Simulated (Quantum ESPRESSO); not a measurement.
Wanted: the native input for a Quantum ESPRESSO 7.5 run.

| Property | Result |
| --- | --- |
| Task | band structure |
| Functional | PBEsol |
| Potentials or basis | GBRV 1.5 PBEsol |
| Cutoff | 762 eV |
| Density cutoff | 6095 eV |
| k mesh | 7 × 7 × 7 |
| Occupations | fermi-dirac, width 0.05 eV |
| Spin | no spin polarisation |
| Mixing beta | 0.5 |
| Most SCF iterations | 120 |
| SCF threshold | 8e-10 Ry |

WO3:

```xyz
4
Lattice="3.8062 0.0000 0.0000 0.0000 3.8062 0.0000 0.0000 0.0000 3.8062" Properties=species:S:1:pos:R:3 pbc="T T T"
W     0.0000    0.0000    0.0000
O     1.9031    0.0000    0.0000
O     0.0000    1.9031    0.0000
O     0.0000    0.0000    1.9031
```

The cell comes from a database or a generator and needn't be the stable form of this composition.

One way to write it, as run:

pw.in

```
&CONTROL
  calculation = 'scf'
  prefix = 'pwscf'
  outdir = './tmp'
  pseudo_dir = './pseudo'
  tprnfor = .true.
  tstress = .true.
  disk_io = 'low'
/
&SYSTEM
  ibrav = 0
  nat = 4
  ntyp = 2
  ecutwfc = 56
  ecutrho = 448
  nbnd = 24
  occupations = 'smearing'
  smearing = 'fd'
  degauss = 0.00367493
/
&ELECTRONS
  conv_thr = 8d-10
  electron_maxstep = 120
  mixing_beta = 0.5
/
ATOMIC_SPECIES
W    183.8400 w_pbesol_v1.2.uspp.F.UPF
O     15.9990 o_pbesol_v1.2.uspp.F.UPF
CELL_PARAMETERS angstrom
   3.8062047500    0.0000000000    0.0000000000
   0.0000000000    3.8062047500    0.0000000000
   0.0000000000    0.0000000000    3.8062047500
ATOMIC_POSITIONS crystal
W      0.0000000000    0.0000000000    0.0000000000
O      0.5000000000    0.0000000000    0.0000000000
O      0.0000000000    0.5000000000    0.0000000000
O      0.0000000000    0.0000000000    0.5000000000
K_POINTS automatic
7 7 7 0 0 0
```

bands.in

```
&CONTROL
  calculation = 'bands'
  prefix = 'pwscf'
  outdir = './tmp'
  pseudo_dir = './pseudo'
  disk_io = 'low'
  verbosity = 'high'
/
&SYSTEM
  ibrav = 0
  nat = 4
  ntyp = 2
  ecutwfc = 56
  ecutrho = 448
  nbnd = 24
  occupations = 'smearing'
  smearing = 'fd'
  degauss = 0.00367493
/
&ELECTRONS
  conv_thr = 1d-08
  electron_maxstep = 120
  mixing_beta = 0.5
  diago_full_acc = .true.
  startingwfc = 'random'
/
ATOMIC_SPECIES
W    183.8400 w_pbesol_v1.2.uspp.F.UPF
O     15.9990 o_pbesol_v1.2.uspp.F.UPF
CELL_PARAMETERS angstrom
   3.8062047500    0.0000000000    0.0000000000
   0.0000000000    3.8062047500    0.0000000000
   0.0000000000    0.0000000000    3.8062047500
ATOMIC_POSITIONS crystal
W      0.0000000000    0.0000000000    0.0000000000
O      0.5000000000    0.0000000000    0.0000000000
O      0.0000000000    0.5000000000    0.0000000000
O      0.0000000000    0.0000000000    0.5000000000
K_POINTS crystal
60
 0.0000000000  0.0000000000  0.0000000000 1
 0.0000000000  0.0714285714  0.0000000000 1
 0.0000000000  0.1428571429  0.0000000000 1
 0.0000000000  0.2142857143  0.0000000000 1
 0.0000000000  0.2857142857  0.0000000000 1
 0.0000000000  0.3571428571  0.0000000000 1
 0.0000000000  0.4285714286  0.0000000000 1
 0.0000000000  0.5000000000  0.0000000000 1
 0.0714285714  0.5000000000  0.0000000000 1
 0.1428571429  0.5000000000  0.0000000000 1
 0.2142857143  0.5000000000  0.0000000000 1
 0.2857142857  0.5000000000  0.0000000000 1
 0.3571428571  0.5000000000  0.0000000000 1
 0.4285714286  0.5000000000  0.0000000000 1
 0.5000000000  0.5000000000  0.0000000000 1
 0.4545454545  0.4545454545  0.0000000000 1
 0.4090909091  0.4090909091  0.0000000000 1
 0.3636363636  0.3636363636  0.0000000000 1
 0.3181818182  0.3181818182  0.0000000000 1
 0.2727272727  0.2727272727  0.0000000000 1
 0.2272727273  0.2272727273  0.0000000000 1
 0.1818181818  0.1818181818  0.0000000000 1
 0.1363636364  0.1363636364  0.0000000000 1
 0.0909090909  0.0909090909  0.0000000000 1
 0.0454545455  0.0454545455  0.0000000000 1
 0.0000000000  0.0000000000  0.0000000000 1
 0.0357142857  0.0357142857  0.0357142857 1
 0.0714285714  0.0714285714  0.0714285714 1
 0.1071428571  0.1071428571  0.1071428571 1
 0.1428571429  0.1428571429  0.1428571429 1
 0.1785714286  0.1785714286  0.1785714286 1
 0.2142857143  0.2142857143  0.2142857143 1
 0.2500000000  0.2500000000  0.2500000000 1
 0.2857142857  0.2857142857  0.2857142857 1
 0.3214285714  0.3214285714  0.3214285714 1
 0.3571428571  0.3571428571  0.3571428571 1
 0.3928571429  0.3928571429  0.3928571429 1
 0.4285714286  0.4285714286  0.4285714286 1
 0.4642857143  0.4642857143  0.4642857143 1
 0.5000000000  0.5000000000  0.5000000000 1
 0.4545454545  0.5000000000  0.4545454545 1
 0.4090909091  0.5000000000  0.4090909091 1
 0.3636363636  0.5000000000  0.3636363636 1
 0.3181818182  0.5000000000  0.3181818182 1
 0.2727272727  0.5000000000  0.2727272727 1
 0.2272727273  0.5000000000  0.2272727273 1
 0.1818181818  0.5000000000  0.1818181818 1
 0.1363636364  0.5000000000  0.1363636364 1
 0.0909090909  0.5000000000  0.0909090909 1
 0.0454545455  0.5000000000  0.0454545455 1
 0.0000000000  0.5000000000  0.0000000000 1
 0.5000000000  0.5000000000  0.0000000000 1
 0.5000000000  0.5000000000  0.0625000000 1
 0.5000000000  0.5000000000  0.1250000000 1
 0.5000000000  0.5000000000  0.1875000000 1
 0.5000000000  0.5000000000  0.2500000000 1
 0.5000000000  0.5000000000  0.3125000000 1
 0.5000000000  0.5000000000  0.3750000000 1
 0.5000000000  0.5000000000  0.4375000000 1
 0.5000000000  0.5000000000  0.5000000000 1
```

Potentials or basis: GBRV 1.5 PBEsol.

Command:

```console
$ OMP_NUM_THREADS=1 mpirun -n 2 pw.x -nk 2 -in pw.in > pw.out
$ OMP_NUM_THREADS=1 mpirun -n 2 pw.x -nk 2 -in bands.in > bands.out
```

It gave:

- Pressure: 0.5 GPa
- Band gap on the k mesh: 0.65 eV, indirect (least direct gap 1.62 eV)
- Band gap along the path: 0.58 eV, indirect (least direct gap 1.62 eV)

Caveat: spin-orbit coupling is left out, which moves the levels of the heavy elements.

Run time: 60 s on 2 MPI ranks on Intel(R) Xeon(R) Platinum 8259CL CPU @ 2.50GHz (Skylake/Cascade Lake), on a shared host, peak memory 0.54 GiB a rank.
